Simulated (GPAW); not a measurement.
# RbAu: single point with PBEsol

The system is RbAu.

```
Au Rb
1.0
     4.09800    0.00000    0.00000
     0.00000    4.09800    0.00000
     0.00000    0.00000    4.09800
Au Rb
1 1
Cartesian
  0.0000 0.0000 0.0000
  2.0490 2.0490 2.0490
```

```yaml
Program: GPAW 26.7.0
Task: single point
Functional: PBEsol
Potentials_or_basis: PAW data sets generated in the run's folder for this functional
Cutoff: 600 eV
Basis: pw
k_mesh: 7 × 7 × 7
Occupations: fermi-dirac, width 0.05 eV
Spin: no spin polarisation
Maxiter: 150
```

```json
{
  "Pressure": "-0.7 GPa",
  "Band gap on the k mesh": "1.01 eV, indirect (least direct gap 2.28 eV)"
}
```

Levels at points of the mesh, in eV from the valence-band top:
```
           k point  band 6  band 7  band 8  band 9  band 10  band 11  band 12  band 13  band 14  band 15
(0.00, 0.00, 0.00)   -2.55   -2.55   -2.04   -2.04    -2.04     5.15     5.15     6.82     6.82     6.82
```

Wall time 21 s on 1 thread of Arm Neoverse V1 (shared host), peak memory 0.16 GiB.

Caveat: with these Cu and Au data sets, volumes or pressures lay over 1.5 % or 2 GPa off other programs in two to four cells of ten; spin-orbit coupling is left out, which moves the levels of the heavy elements; an odd mesh through Γ misses points on the zone boundary, where band edges often lie.
